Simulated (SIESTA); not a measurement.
Wanted: the native input for a SIESTA 5.4.2 run.

```
Task                : band structure
Functional          : vdW-DF-cx
Potentials or basis : PseudoDojo 0.4 standard (PBE files)
Basis               : DZP (energy shift 0.003 Ry; two zetas on semicore shells)
Grid cutoff         : 500 Ry
Energy shift        : 0.003 Ry
k mesh              : 8 × 8 × 5
Occupations         : fermi-dirac, width 0.05 eV
Spin                : no spin polarisation
```

The system is SnS2 (Berndtite-2T).

```
Sn S
1.0
     3.63900    0.00000    0.00000
    -1.81950    3.15147    0.00000
     0.00000    0.00000    5.86800
Sn S
1 2
Direct
  0.00000 0.00000 0.00000
  0.66667 0.33333 0.75000
  0.33333 0.66667 0.25000
```

These files were run (other wordings do the same):

SnS2.fdf

```
SystemName                      SnS2
SystemLabel                     SnS2
NumberOfSpecies                 2
NumberOfAtoms                   3
%block ChemicalSpeciesLabel
  1  50 Sn
  2  16 S
%endblock ChemicalSpeciesLabel

LatticeConstant                 1.0 Ang
%block LatticeVectors
     3.6390000000     0.0000000000     0.0000000000
    -1.8195000000     3.1514664444     0.0000000000
     0.0000000000     0.0000000000     5.8680000000
%endblock LatticeVectors
AtomicCoordinatesFormat         Fractional
%block AtomicCoordinatesAndAtomicSpecies
     0.0000000000     0.0000000000     0.0000000000  1  Sn
     0.6666666667     0.3333333333     0.7500000000  2  S
     0.3333333333     0.6666666667     0.2500000000  2  S
%endblock AtomicCoordinatesAndAtomicSpecies

%block kgrid.MonkhorstPack
    8   0   0  0.0
    0   8   0  0.0
    0   0   5  0.0
%endblock kgrid.MonkhorstPack
XC.Functional                   VDW
XC.Authors                      BH
PAO.BasisSize                   DZP
PAO.EnergyShift                 0.003 Ry
Mesh.Cutoff                     500 Ry
OccupationFunction              FD
ElectronicTemperature           0.05 eV
MaxSCFIterations                120
SCF.MustConverge                false
SCF.Mixer.Method                Pulay
SCF.Mixer.Weight                0.25
SCF.Mixer.History               8
SCF.DM.Tolerance                5.0e-05
SCF.H.Tolerance                 1.0e-03 eV
WriteForces                     true
Charge.Mulliken                 end
BandLinesScale                  ReciprocalLatticeVectors
%block BandLines
    1    0.000000   0.000000   0.000000  \Gamma
   11    0.500000   0.000000   0.000000  M
    7    0.333333   0.333333   0.000000  K
   13    0.000000   0.000000   0.000000  \Gamma
    6    0.000000   0.000000   0.500000  A
   11    0.500000   0.000000   0.500000  L
    7    0.333333   0.333333   0.500000  H
   13    0.000000   0.000000   0.500000  A
    1    0.500000   0.000000   0.500000  L
    6    0.500000   0.000000   0.000000  M
    1    0.333333   0.333333   0.000000  K
    6    0.333333   0.333333   0.500000  H
%endblock BandLines
%block PAO.Basis
  Sn 4
  n=5 0 2
    6.393 0.000
  n=5 1 2
    8.756 0.000
  n=4 2 2
    3.767 0.000
  n=5 2 1
    8.756
%endblock PAO.Basis
```

Potentials or basis: PseudoDojo 0.4 standard (PBE files), DZP (energy shift 0.003 Ry; two zetas on semicore shells).

The run is started by

```console
$ siesta SnS2.fdf > SnS2.out 2>&1
```

It gave:

The pressure is 3.6 GPa. The largest force is 0.642 eV/Å, the band gap on the k mesh is 1.35 eV, indirect (least direct gap 1.90 eV) and the band gap along the path is 1.31 eV, indirect (least direct gap 1.90 eV).

Caveat: the potentials were made for another functional, which shifts forces and pressure; spin-orbit coupling is left out, which moves the levels of the heavy elements; the basis of atomic orbitals isn't converged, which shifts pressures, moduli and gaps.

Run time: 69 s on 1 thread of Intel(R) Xeon(R) 6975P-C (Granite Rapids) (shared host), peak memory 0.4 GiB.
